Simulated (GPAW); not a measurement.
MnRh:

```xyz
2
Lattice="3.0440 0.0000 0.0000 0.0000 3.0440 0.0000 0.0000 0.0000 3.0440" Properties=species:S:1:pos:R:3 pbc="T T T"
Rh    1.5220    1.5220    1.5220
Mn    0.0000    0.0000    0.0000
```

Base run:

- Program: GPAW 26.7.0
- Functional: PBEsol
- Potentials or basis: PAW data sets generated in the run's folder for this functional
- Cutoff: 600 eV
- Basis: pw
- k mesh: 9 × 9 × 9
- Occupations: fermi-dirac, width 0.05 eV
- Spin: collinear spin, ferromagnetic start
- Starting moments: [0.6, 4.0] μB
- Hubbard terms: Mn d U = 2 eV

Its results: pressure -1.2 GPa; net moment 4.16 μB per cell; site moments Rh +0.15; Mn +3.84 μB.

Problem. The run is repeated on the same cell with these changes: spin from collinear spin, ferromagnetic start to collinear spin, ferromagnetic start, spin-orbit coupling; hubbard terms from Mn d U = 2 eV to none. What comes out?

Solution. Pressure -8.6 GPa; net moment 4.07 μB per cell; site moments Rh +0.51; Mn +3.39 μB.

Several settings changed at once, so the effect can't be laid on one alone.

Caveats: the U is typed as a test and isn't derived for this compound (some runs); spin-orbit coupling was added after a scalar SCF, so levels and gaps hold it while energy, forces, pressure and moments don't (some runs).

Not every run made on this cell is shown here.

Wall time of the runs with 2 atoms in the input: PBEsol+U band structure, 90 s on one thread of Intel Xeon Platinum 8488C (Sapphire Rapids); PBEsol band structure, 99 s on one thread of Intel Xeon Platinum 8259CL (Skylake/Cascade Lake). This isn't a like-for-like benchmark. The hosts were shared with other jobs.
